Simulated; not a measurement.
# Sb, space group Im-3m: a surface slab

With the DFT code, driven from Python.

The cells in order, each with its output:

**Cell 1**
```python
import warnings

import dft
from ase import Atoms
from ase.build import surface
import numpy as np
```

**Cell 2**
```python
warnings.simplefilter("ignore", dft.DeckWarning)
```

**Cell 3**
```python
atoms = Atoms(
    ["Sb"],
    scaled_positions=[
        [0.0, 0.0, 0.0],
    ],
    cell=[
        [-1.725, 1.725, 1.725],
        [1.725, -1.725, 1.725],
        [1.725, 1.725, -1.725],
    ],
    pbc=True,
)
slab = surface(atoms, (0, 0, 1), 3, vacuum=8.0)
slab.pbc = True
```

**Cell 4**
```python
print(slab.get_chemical_formula(), "area {:.3f} A^2, cell height {:.2f} A".format(np.linalg.norm(np.cross(slab.cell[0], slab.cell[1])), slab.cell[2, 2]))
```
Output:
```text
Sb3 area 8.416 A^2, cell height 20.88 A
```

**Cell 5**
```python
def prepared(structure):
    return (
        dft.Crystal.from_ase(structure).calculation()
        .functional("PBE")
        .occupations("gaussian", width=100 * dft.meV)
        .basis(19 * dft.Ha)
    )
```

**Cell 6**
```python
setup = (
    prepared(slab)
    .kpoints(6, 6, 1)
    .electric_field(axis=3, dipole_correction=True)
    .relax(force_tolerance=0.03, max_steps=30)
)
outcome = setup.run()
rep = outcome.report
```

**Cell 7**
```python
type(outcome).__name__, type(rep).__name__
```
Output:
```text
('RunOutcome', 'dict')
```

**Cell 8**
```python
rep["free_energy_ev"]
```
Output:
```text
-19451.95765027796
```

**Cell 9**
```python
{key: value for key, value in rep.items() if isinstance(value, (int, float)) and "ev" in key}
```
Output:
```text
{'n_hpsi_unsolved_levels': 137,
 'gap_by_band_count_ev': -6.347550718647015,
 'fermi_energy_ev': 3.2034007691250372,
 'harris_foulkes_ev': -19451.957650313707,
 'scf_correction_max_component_ev_ang': 0.0052164694562363365,
 'free_energy_ev': -19451.95765027796,
 'internal_energy_ev': -19451.951514688775,
 'lagrangian_ev': -19451.95765027796,
 'energy_sigma0_ev': -19451.95458248337,
 'lagrangian_sigma0_ev': -19451.95458248337,
 'lagrangian_above_aufbau_ev': -0.004743423392844017,
 'entropy_ts_ev': 0.006135589183477454,
 'loop_fermi_energy_ev': 3.2034007691250372,
 'occupations_fermi_energy_ev': 3.2034007691275277}
```

**Cell 10**
```python
print(f"slab free energy {rep['free_energy_ev']:.4f} eV, Fermi level {rep['fermi_energy_ev']:.3f} eV")
for key, value in rep["work_function"].items():
    if isinstance(value, float):
        print(f"{key:34s} {value:12.5f}")

bulk = prepared(atoms).kpoints(9, 9, 9).run().report
excess = rep["free_energy_ev"] - bulk["free_energy_ev"] * len(slab) / len(atoms)
area = np.linalg.norm(np.cross(slab.cell[0], slab.cell[1]))
print(f"mean surface energy {excess / (2 * area) * 16.02177:.3f} J/m^2 ({1000 * excess / (2 * area):.1f} meV/A^2)")
```
Output:
```text
slab free energy -19451.9577 eV, Fermi level 3.203 eV
ramp_position                           0.95000
ramp_width                              0.10000
amplitude_v_ang                         0.00000
dipole_field_v_ang                     -0.00000
dipole_moment_e_ang                    -0.00000
phi_plus_ev                             4.03605
phi_minus_ev                            4.03600
vacuum_level_plus_ev                    7.23945
vacuum_level_minus_ev                   7.23940
flatness_plus_ev_ang                    0.00011
flatness_minus_ev_ang                   0.00011
ramp_density_extremum_e_ang3            0.00000
ramp_density_minimum_e_ang3             0.00000
ramp_density_bound_e_ang3               0.00001
ramp_density_effective_e_ang3           0.00000
plane_spacing_ang                       0.13049
mean surface energy -0.699 J/m^2 (-43.6 meV/A^2)
```

**Cell 11**
```python
print("atom   z before  z after (A)")
for atom, site in zip(slab, outcome.lattice.sites):
    print(f"{atom.symbol:3s} {atom.z:9.3f} {site.position_ang[2]:9.3f}")
```
Output:
```text
atom   z before  z after (A)
Sb      8.000     7.503
Sb     10.440    10.440
Sb     12.879    13.376
```

Notes:
- Total energies depend on the potentials; only differences at equal settings carry meaning. A total without «per atom» is that of the cell as typed.
- The mesh is modest for a metal, so energies can be off by several to tens of meV an atom and pressures by half a GPa or more; differences at equal mesh fare better.
- Only differences from the Fermi energy are physical; the zero of the scale is a convention.
- A gap by band count of zero or less means overlapping bands, a metal, and at an odd count of electrons it is no gap at all.
- This isn't the structure that Sb takes at ambient conditions.
- Levels are Kohn-Sham eigenvalues on this mesh, without spin-orbit coupling.
- The slab is thin and cut from the structure as given; a cut can leave two unlike or polar faces, and the surface energy is then their mean. Miller indices refer to the vectors of the cell as typed, and the lattice isn't relaxed for this functional, so relaxation and surface energy can hold strain.
- It ran for 33 s on 1 thread of Arm Neoverse V1, with other jobs on the host, peak memory 0.52 GiB.
